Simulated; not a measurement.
Settings and field gradients in Li3BN2 with an N vacancy

Cell: a supercell of Li3BN2 (space group P4_2/mnm) built from a structure deposited in the COD, with all atoms left at the host's positions.

```cif
data_Li12B4N7
_symmetry_space_group_name_H-M 'Imm2'
_symmetry_Int_Tables_number 44
_cell_length_a 6.5669
_cell_length_b 10.5184
_cell_length_c 6.5669
_cell_angle_alpha 90.000
_cell_angle_beta 90.000
_cell_angle_gamma 90.000
loop_
_atom_site_label
_atom_site_type_symbol
_atom_site_symmetry_multiplicity
_atom_site_Wyckoff_symbol
_atom_site_fract_x
_atom_site_fract_y
_atom_site_fract_z
Li1 Li 4 d 0.0000 0.2500 0.0000
Li3 Li 2 a 0.0000 0.0000 0.5000
Li4 Li 2 b 0.0000 0.5000 0.5000
Li5 Li 8 e 0.7500 0.6250 0.7500
Li6 Li 8 e 0.2500 0.6250 0.2500
B13 B 2 a 0.0000 0.0000 0.0000
B14 B 2 b 0.0000 0.5000 0.0000
B15 B 4 d 0.0000 0.2500 0.5000
N17 N 2 b 0.0000 0.5000 0.2038
N18 N 8 e 0.2038 0.2500 0.5000
N20 N 2 a 0.0000 0.0000 0.7962
N21 N 2 b 0.0000 0.5000 0.7962
```

One atom of each set is listed; the run and its k-mesh use a cell of 23 atoms with edges of 7.02, 7.02, 6.57 Å.

Reference run. Computed with an electronic-structure code: DFT, PBE, plane waves and PAW, scalar-relativistic, 420 eV cutoff, Γ-centred 3×3×3 k-points, Fermi–Dirac smearing 0.01 eV, cell charge +3.

It gives V_zz (10²¹ V/m²) N20 -5.05 (η 0.04), B14 -3.47 (η 0.03), Li4 -0.52 (η 0.12), among others. Each of these runs changes the input as listed (caps on SCF iterations aside):

A. scf.occupations.method: fermi_dirac → cold; scf.occupations.width: 0.01 → 0.15; basis.ecutwfc: not typed → 500 eV
B. basis.ecutrho_ratio: not typed → 9; crystal.symmetry: not typed → {detect: false}

Q: How does each run end, and how far do the gradients move?

A: 

| run | N20 V_zz (η) | B14 V_zz (η) | Li4 V_zz (η) | largest change of a gradient tensor, all atoms | note |
| --- | --- | --- | --- | --- | --- |
| A | -5.10 (0.02) | -3.48 (0.04) | -0.51 (0.13) | 0.23 | converged |
| B | -5.05 (0.04) | -3.47 (0.03) | -0.52 (0.12) | 0.00 | converged |

Run A moves them most, on N18 (V_zz from -3.46 to -3.43).

Run A changes scf.occupations, basis.ecutwfc together, so the table can't tell their shares apart.

On the reference run: The run isn't spin-polarised, and a state with spin may lie lower. The defect repeats with the cell of 23 atoms, so it feels its images: sites between two images don't show the values beside a lone defect, and zeros or small values of η there can come from the images' arrangement. B, Li and N carry a gradient in the pure host already, so the values there aren't the defect's effect alone. A uniform background compensates the cell's charge. The defect cell has no gap above 0.1 eV on its mesh, so the values can hang on the smearing and the k-mesh. With these PAW files V_zz is typically within 2 to 3 % of all-electron values, but misses above 10 % occur on Li. The cell keeps the host's lattice, where the PBE pressure is 17 GPa (in a charged cell this depends on the convention for the mean potential). The neighbours have not yet relaxed around the defect (largest force 2.1 eV/Å), so a real crystal will differ.

Time and hardware: 3 timed runs behind this (inputs of 23 atoms) needed 22 to 45 s of wall time each, on one thread of Arm Neoverse V1. Launch command: `dft run input.yaml --threads 1 --pin off --max-ram 2560MiB --backend cpu --events-out ev --progress --plain --runs-dir out`. The machines were shared, so the times are rough. The program was a development build.
